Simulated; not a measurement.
# AgPd (R-3m): notebook

One crystal, AgPd, is run at these levels: PBEsol; tasks: single point, equation of state.

Everything below comes from runs of the program. Logs are shortened: lines on timing, memory, paths and dates and some standing lists are left out, and cuts for length are marked.

### 1 Starting point

It takes space group R-3m (No. 166, trigonal). Conventional cell: a = 2.824 Å, b = 2.824 Å, c = 13.903 Å, α = 90.00°, β = 90.00°, γ = 120.00°. Ag (site symmetry -3m) is surrounded by 6 Ag at 2.82 Å and 6 Pd at 2.83 Å. Pd (site symmetry -3m) is surrounded by 6 Pd at 2.82 Å and 6 Ag at 2.83 Å.

The cell comes from a database or a generator and needn't be the stable form of this composition.

### 2 Single point, PBEsol, 15.04 Å³/atom (volume scaled by 0.94)

Contents of input.yaml:

```yaml
crystal:
  lattice:
    - [1.3831195691, 0.7985444555, 4.5397501087]
    - [-1.3831195691, 0.7985444555, 4.5397501087]
    - [0.0, -1.597088911, 4.5397501087]
  atoms:
    - { symbol: Ag, position: [0.0, 0.0, 0.0] }
    - { symbol: Pd, position: [0.5, 0.5, 0.5] }
kpoints:
  mp_grid: { grid: [11, 11, 11] }
scf:
  occupations: { method: fermi_dirac, width: 0.05 }
hamiltonian:
  xc: pbesol
  pseudopotentials: { kind: all_electron, lapw: { basis_error: 0.001 } }
output:
  forces: true
  stress: true
  eigenvalues: true
```

Potentials or basis: all-electron LAPW, scalar-relativistic.

Command:

```console
$ dft run input.yaml --threads 1 --pin off --max-ram 3072MiB --backend cpu --events-out ev --progress --plain --runs-dir out
```

The log of the run:

```text
Warning: RAYON_NUM_THREADS=1 ignored (pool sized by the plan → 1); use --threads N
LAPW: plane waves up to 8.348 Å⁻¹, error target 1.0e-3 eV per atom; small_component_spin mean_spin; Pd in spheres of 1.383 Å, 28 of its electrons in bands, Dirac shells []; Ag in spheres of 1.383 Å, 19 of its electrons in bands, Dirac shells [] (how accurate: hamiltonian.pseudopotentials.lapw.basis_error, Limitations)
Engine: dft, x86_64-unknown-linux-gnu
Pseudopotentials: kind: all_electron
Pseudopotential: Ag, LAPW, valence charge 19, lapw/all_electron/scalar/gaussian/Ag, Koelling and Harmon's equation, gaussian nucleus
Pseudopotential: Pd, LAPW, valence charge 28, lapw/all_electron/scalar/gaussian/Pd, Koelling and Harmon's equation, gaussian nucleus
Functional definition: PBEsol
  exchange = pbesol_x
  correlation = pbesol_c
Crystal: 2 atoms, lattice volume = 30.084 Å³
Basis set: ecut = 265.52600134787394 eV, 325 PW (Γ), FFT grids on a1−a3, a2−a3, a3, exchange–correlation at level 2
Bands: 29, of which v1, the nominal top of the filled ones, is band 24 counted from 1 (23 counted from 0)
Symmetry: 12 space group operations
Space group: R-3m (ITA 166), of the structure as read, at distance tolerance 3.1e-5 Å
k-points: 146 of 1331
Non-local potential: Ag, projectors of the file, none
Non-local potential: Pd, projectors of the file, none
Initial density: superposition of atomic densities (chi_scale 0.1, normalization cell, long waves kept (reshape's long-wave potential 0.00 eV rms))
Initial wavefunctions: plane waves of lowest kinetic energy (no species holds an atomic orbital)
Functional: x = pbesol(κ = 0.804, μ = 0.12345679012345678), c = pbesol(β = 0.046)
iter 1 solved again at ethr=3.48e-3 eV; its pass at ethr=1.00e-1 eV (dr2=1.64e0 eV) is discarded
SCF iter   1: F=—  HF=-281830.328211 eV  |F-HF|=—  |Δ(HF+E_count)|=         —  Δρ=5.62e-2  dr2=1.64e0  ethr=3.48e-3  ⟨swp⟩=2.0  Hψ=27752  notcnv=0
preconditioner: auto → Kerker (q_TF=auto, 2.939 Å⁻¹)  [metal: Δε(μ)=0.006 eV  Ē_g=12.247 eV  σ=0.050 eV  W_gap=0.03  n_scr=16 (ndim 8)  ℏωp=31.0 eV  f_vac=0.000  D(μ)=1.68/eV (n_scr^D=16)]
SCF iter   2: F=—  HF=-281829.763919 eV  |F-HF|=—  |Δ(HF+E_count)|=   5.64e-1  Δρ=3.20e-2  dr2=9.12e-1  ethr=3.48e-3  ⟨swp⟩=2.9  Hψ=12362  notcnv=0
iter 3 solved again at ethr=1.38e-4 eV; its pass at ethr=1.94e-3 eV (dr2=6.48e-2 eV) is discarded
SCF iter   3: F=—  HF=-281828.646397 eV  |F-HF|=—  |Δ(HF+E_count)|=    1.12e0  Δρ=1.24e-2  dr2=6.48e-2  ethr=1.38e-4  ⟨swp⟩=2.0  Hψ=21063  notcnv=0
SCF iter   4: F=—  HF=-281828.620500 eV  |F-HF|=—  |Δ(HF+E_count)|=         —  Δρ=7.25e-3  dr2=1.52e-2  ethr=1.38e-4  ⟨swp⟩=2.0  Hψ=12158  notcnv=0
the basis was enlarged: its passes take 346.8 KiB over the memory plan, 1 of 1 planned eigensolver slots
SCF iter   5: F=—  HF=-281828.616437 eV  |F-HF|=—  |Δ(HF+E_count)|=   4.06e-3  Δρ=3.41e-3  dr2=4.14e-3  ethr=3.23e-5  ⟨swp⟩=2.0  Hψ=11981  notcnv=0
SCF iter   6: F=—  HF=-281828.617239 eV  |F-HF|=—  |Δ(HF+E_count)|=   8.02e-4  Δρ=1.22e-3  dr2=1.12e-3  ethr=8.80e-6  ⟨swp⟩=2.0  Hψ=12052  notcnv=0
SCF iter   7: F=—  HF=-281828.616885 eV  |F-HF|=—  |Δ(HF+E_count)|=   3.54e-4  Δρ=3.31e-4  dr2=7.04e-5  ethr=2.39e-6  ⟨swp⟩=2.0  Hψ=12051  notcnv=0
SCF iter   8: F=—  HF=-281828.616868 eV  |F-HF|=—  |Δ(HF+E_count)|=   1.69e-5  Δρ=1.16e-4  dr2=7.30e-6  ethr=1.50e-7  ⟨swp⟩=2.0  Hψ=12051  notcnv=0
SCF iter   9: F=—  HF=-281828.616867 eV  |F-HF|=—  |Δ(HF+E_count)|=   8.65e-7  Δρ=3.98e-5  dr2=1.72e-6  ethr=1.55e-8  ⟨swp⟩=2.0  Hψ=12051  notcnv=0
SCF iter  10: F=-281828.616867 eV  HF=-281828.616867 eV  |F-HF|=3.14e-8  |Δ(HF+E_count)|=   4.17e-7  Δρ=1.21e-5  dr2=5.65e-8  ethr=3.66e-9  ⟨swp⟩=2.0  Hψ=12051  notcnv=0
SCF 1 converged in 10 iterations: F = -281828.616867 eV  dr2 = 5.65e-8
SCF converged after 10 iterations
Free energy (F): -281828.616867 eV
Harris-Foulkes:  -281828.616867 eV  (|F-HF|=3.14e-8)
Internal energy: -281828.610453 eV  (E = F + TS)
E sigma→0 (E₀):  -281828.613660 eV
Entropy (-TS):   -0.006413 eV (-3.207 meV/atom)
Fermi energy:    20.974271 eV
--- Per-component energies (eV) ---
  E_band       = -3301.395599
  E_kinetic    = 294383.049557
  E_xc         = -7853.947191
  E_electrostatic = -568357.712818  (all electrons and nuclei)
  E_smearing   = -0.006413  (= −TS)
  E_closure    = 0.000000  (closes the sum)
  E_atoms      = -281820.757291  (free atoms, spherical and without spin; not in F)
  Σ components = -281828.616867   (vs F -281828.616867, Δ=0.00e0)
  Basis errors (estimates in eV, not in F): energy 1.9e-4 per atom: plane waves 1.6e-4 (1.2e-4 summed), levels above the bands 5.8e-98, relativity 2.3e-8, radial functions 2.2e-5, core shells 1.6e-6; eigenvalues (radial functions only) 1.6e-6; not estimated: angular momenta, meshes, grids; target (lapw.basis_error) 1.0e-3; muffin-tin radii Pd 1.383 Å, Ag 1.383 Å
--- Forces (eV/Å), atoms counted from 1 ---
  atom   1  Ag     0.00000000     0.00000000     0.00000000
  atom   2  Pd     0.00000000     0.00000000     0.00000000
  max |Σ_I F_I| component: 7.36e-30 eV/Å
--- Stress (GPa, compression-positive) ---
        4.751887       0.000000       0.000000
        0.000000       4.751887      -0.000000
        0.000000      -0.000000       4.769938
  P = ⅓ Tr σ = 4.7579 GPa (47.579 kbar)
--- Band table (eV; the first three rows and the last of 146) ---
  k-point 0: bands = ["-303.1258", "-303.1258", "-303.0782", "-303.0770", "-303.0770", "-70.5489", "-62.7717", "-34.0423", "-33.9518", "-33.9518", "-28.4744", "-28.4006", "-28.4006", "13.3042", "14.9384", "16.5132", "16.5132", "17.4286", "17.4286", "17.5651", "18.9882", "18.9882", "20.4859", "20.4859", "21.3421", "27.0600", "37.1420", "37.7974", "41.1625"]
  k-point 1: bands = ["-303.1258", "-303.1258", "-303.0782", "-303.0770", "-303.0770", "-70.5472", "-62.7690", "-34.0400", "-33.9685", "-33.9560", "-28.4717", "-28.4249", "-28.4066", "13.5721", "15.1045", "16.4220", "16.6556", "17.2477", "17.4536", "17.6690", "18.8404", "19.1088", "19.6699", "20.4237", "22.4625", "27.1288", "37.1459", "38.0365", "39.8287"]
  k-point 2: bands = ["-303.1258", "-303.1258", "-303.0782", "-303.0770", "-303.0770", "-70.5425", "-62.7617", "-34.0337", "-34.0131", "-33.9671", "-28.4897", "-28.4644", "-28.4225", "14.3034", "15.4980", "16.2711", "16.8031", "17.0506", "17.4994", "17.8339", "18.5664", "18.9581", "19.4816", "20.2554", "23.9855", "27.4903", "35.4389", "38.0695", "38.9324"]
  k-point 145: bands = ["-303.1258", "-303.1258", "-303.0782", "-303.0770", "-303.0770", "-70.5472", "-62.7691", "-34.0367", "-33.9685", "-33.9559", "-28.4772", "-28.4249", "-28.4067", "14.6674", "15.6358", "16.4897", "16.6914", "16.7586", "17.3592", "17.8094", "18.5258", "18.6937", "18.7796", "20.1076", "20.2450", "34.2172", "34.9401", "38.1338", "38.8255"]
```

It took 55 s on 1 thread of Intel Xeon at 2.70GHz, shared host; peak memory 0.66 GiB.

Results:

* Free energy: -281828.6169 eV
* Pressure: 4.8 GPa
* Band gap on the k mesh: none (metal or under the smearing width)

### 3 Single point, PBEsol, 15.36 Å³/atom (volume scaled by 0.96)

Edit input.yaml of step 2 so:

```diff
@@ -2,5 +2,5 @@
   lattice:
-    - [1.3831195691, 0.7985444555, 4.5397501087]
-    - [-1.3831195691, 0.7985444555, 4.5397501087]
-    - [0.0, -1.597088911, 4.5397501087]
+    - [1.3928601686, 0.8041681933, 4.5717212333]
+    - [-1.3928601686, 0.8041681933, 4.5717212333]
+    - [0.0, -1.6083363866, 4.5717212333]
   atoms:
```

Potentials or basis: all-electron LAPW, scalar-relativistic.

Command:

```console
$ dft run input.yaml --threads 1 --pin off --max-ram 3072MiB --backend cpu --events-out ev --progress --plain --runs-dir out
```

Wall time 55 s (1 thread of Intel Xeon at 2.70GHz, shared host); peak memory 0.66 GiB.

Results (log left out):

* Free energy: -281828.6283 eV
* Pressure: 1.1 GPa
* Band gap on the k mesh: none (metal or under the smearing width)

### 4 Single point, PBEsol, 15.68 Å³/atom (volume scaled by 0.98)

Edit input.yaml of step 3 so:

```diff
@@ -2,5 +2,5 @@
   lattice:
-    - [1.3928601686, 0.8041681933, 4.5717212333]
-    - [-1.3928601686, 0.8041681933, 4.5717212333]
-    - [0.0, -1.6083363866, 4.5717212333]
+    - [1.4024664044, 0.8097143561, 4.6032513416]
+    - [-1.4024664044, 0.8097143561, 4.6032513416]
+    - [0.0, -1.6194287122, 4.6032513416]
   atoms:
```

Command:

```console
$ dft run input.yaml --threads 1 --pin off --max-ram 3072MiB --backend cpu --events-out ev --progress --plain --runs-dir out
```

It took 50 s on 1 thread of Intel Xeon at 2.70GHz, shared host; peak memory 0.66 GiB.

Results (log left out):

```yaml
Free_energy: -281828.6260 eV
Pressure: -2.1 GPa
Band_gap_on_the_k_mesh: none (metal or under the smearing width)
```

### 5 Single point, PBEsol, 16.00 Å³/atom

Edit input.yaml of step 4 so:

```diff
@@ -2,5 +2,5 @@
   lattice:
-    - [1.4024664044, 0.8097143561, 4.6032513416]
-    - [-1.4024664044, 0.8097143561, 4.6032513416]
-    - [0.0, -1.6194287122, 4.6032513416]
+    - [1.4119428162, 0.815185565, 4.6343553347]
+    - [-1.4119428162, 0.815185565, 4.6343553347]
+    - [0.0, -1.63037113, 4.6343553347]
   atoms:
```

Command:

```console
$ dft run input.yaml --threads 1 --pin off --max-ram 3072MiB --backend cpu --events-out ev --progress --plain --runs-dir out
```

Run time: 65 s. Hardware: 1 thread of Intel Xeon at 2.70GHz, shared host; peak memory 0.65 GiB.

The run converged. Its results:

```
Free energy            : -281828.6117 eV
Pressure               : -5.0 GPa
Band gap on the k mesh : none (metal or under the smearing width)
```

### 6 Single point, PBEsol, 16.32 Å³/atom (volume scaled by 1.02)

Edit input.yaml of step 5 so:

```diff
@@ -2,5 +2,5 @@
   lattice:
-    - [1.4119428162, 0.815185565, 4.6343553347]
-    - [-1.4119428162, 0.815185565, 4.6343553347]
-    - [0.0, -1.63037113, 4.6343553347]
+    - [1.4212937034, 0.8205843022, 4.6650473241]
+    - [-1.4212937034, 0.8205843022, 4.6650473241]
+    - [0.0, -1.6411686045, 4.6650473241]
   atoms:
```

Potentials or basis: all-electron LAPW, scalar-relativistic.

Command:

```console
$ dft run input.yaml --threads 1 --pin off --max-ram 3072MiB --backend cpu --events-out ev --progress --plain --runs-dir out
```

It took 53 s on 1 thread of Intel Xeon at 2.70GHz, shared host; peak memory 0.65 GiB.

Results (log left out):

```yaml
Free_energy: -281828.5868 eV
Pressure: -7.4 GPa
Band_gap_on_the_k_mesh: none (metal or under the smearing width)
```

### 7 Single point, PBEsol, 16.64 Å³/atom (volume scaled by 1.04)

Edit input.yaml of step 6 so:

```diff
@@ -2,5 +2,5 @@
   lattice:
-    - [1.4212937034, 0.8205843022, 4.6650473241]
-    - [-1.4212937034, 0.8205843022, 4.6650473241]
-    - [0.0, -1.6411686045, 4.6650473241]
+    - [1.4305231419, 0.825912921, 4.695340688]
+    - [-1.4305231419, 0.825912921, 4.695340688]
+    - [0.0, -1.6518258421, 4.695340688]
   atoms:
```

Command:

```console
$ dft run input.yaml --threads 1 --pin off --max-ram 3072MiB --backend cpu --events-out ev --progress --plain --runs-dir out
```

It took 67 s on 1 thread of Intel Xeon at 2.70GHz, shared host; peak memory 0.65 GiB.

Results (log left out):

```yaml
Free_energy: -281828.5528 eV
Pressure: -9.5 GPa
Band_gap_on_the_k_mesh: none (metal or under the smearing width)
```

### 8 Single point, PBEsol, 16.96 Å³/atom (volume scaled by 1.06)

Edit input.yaml of step 7 so:

```diff
@@ -2,5 +2,5 @@
   lattice:
-    - [1.4305231419, 0.825912921, 4.695340688]
-    - [-1.4305231419, 0.825912921, 4.695340688]
-    - [0.0, -1.6518258421, 4.695340688]
+    - [1.4396349999, 0.8311736547, 4.7252481229]
+    - [-1.4396349999, 0.8311736547, 4.7252481229]
+    - [0.0, -1.6623473095, 4.7252481229]
   atoms:
```

Command:

```console
$ dft run input.yaml --threads 1 --pin off --max-ram 3072MiB --backend cpu --events-out ev --progress --plain --runs-dir out
```

Run time: 52 s. Hardware: 1 thread of Intel Xeon at 2.70GHz, shared host; peak memory 0.6 GiB.

Results (log left out):

| Item | Value |
| --- | --- |
| Free energy | -281828.5109 eV |
| Pressure | -11.4 GPa |
| Band gap on the k mesh | none (metal or under the smearing width) |

### 9 Equation of state, PBEsol

Potentials or basis: all-electron LAPW, scalar-relativistic.

This step only gathers the single runs of the series.

What came out:

* Equilibrium volume: 15.46 Å³/atom
* Bulk modulus at fixed shape and positions: 159 GPa
* Pressure derivative of the bulk modulus: 5.6

Energy against volume, from the lowest point:
```
volume (Å³/atom)  energy (meV/atom)
          15.042               5.74
          15.362               0.00
          15.682               1.15
          16.002               8.32
          16.322              20.74
          16.642              37.74
          16.963              58.71
```

Caveat: the cell was scaled at fixed shape and fractional positions, which overstates the stiffness of a crystal with free parameters, most of all of layers and chains.
